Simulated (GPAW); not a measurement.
The system is TiO.

```
Ti O
1.0
     2.85161    0.00000    0.00000
    -1.42580    2.46956    0.00000
     0.00000    0.00000    5.56750
Ti O
2 2
Direct
  0.66667 0.33333 0.75000
  0.33333 0.66667 0.25000
  0.00000 0.00000 0.50000
  0.00000 0.00000 0.00000
```

The cell comes from a database or a generator and needn't be the stable form of this composition.

| Item | Value |
| --- | --- |
| Program | GPAW 26.7.0 |
| Task | single point |
| Functional | PBEsol |
| Potentials or basis | PAW data sets generated in the run's folder for this functional |
| Cutoff | 800 eV |
| Basis | pw |
| k mesh | 11 × 11 × 5 |
| Occupations | fermi-dirac, width 0.05 eV |
| Spin | no spin polarisation |

On this cell: pressure -8.9 GPa; largest force under 0.003 eV/Å; band gap on the k mesh none (metal or under the smearing width).

The same run follows on a disturbed copy (atoms moved at random, drawn with an rms of 0.05 Å):

```
Ti O
1.0
     2.85161    0.00000    0.00000
    -1.42580    2.46956    0.00000
     0.00000    0.00000    5.56750
Ti O
2 2
Direct
  0.67189 0.31794 0.75266
  0.32931 0.65893 0.25927
  0.00238 0.00324 0.49778
  0.99564 0.98510 0.00258
```

**Question.** What changes?

**Answer.** The energy (extrapolated to zero smearing) moves by +8.1 meV/atom; pressure -8.4 GPa; largest force 0.891 eV/Å; band gap on the k mesh none (metal or under the smearing width).

Forces on the atoms (eV/Å):
```
Ti  -0.187  0.120  0.121
Ti   0.053  0.057 -0.887
O    0.084 -0.249  0.587
O    0.050  0.072  0.179
```

Stress tensor (GPa, compression positive):
```
 -7.62  -0.03   0.02
 -0.03  -7.29  -0.26
  0.02  -0.26 -10.31
```

Caveats: semilocal functionals often make such compounds metallic where correlation or magnetic order opens a gap, which also shifts bond lengths.

Of two timed runs behind this (PBEsol single point; inputs of 4 atoms), the shorter took 74 s of wall time and the longer 5.8 min, on one thread of Arm Neoverse V2. The hosts were shared with other jobs.
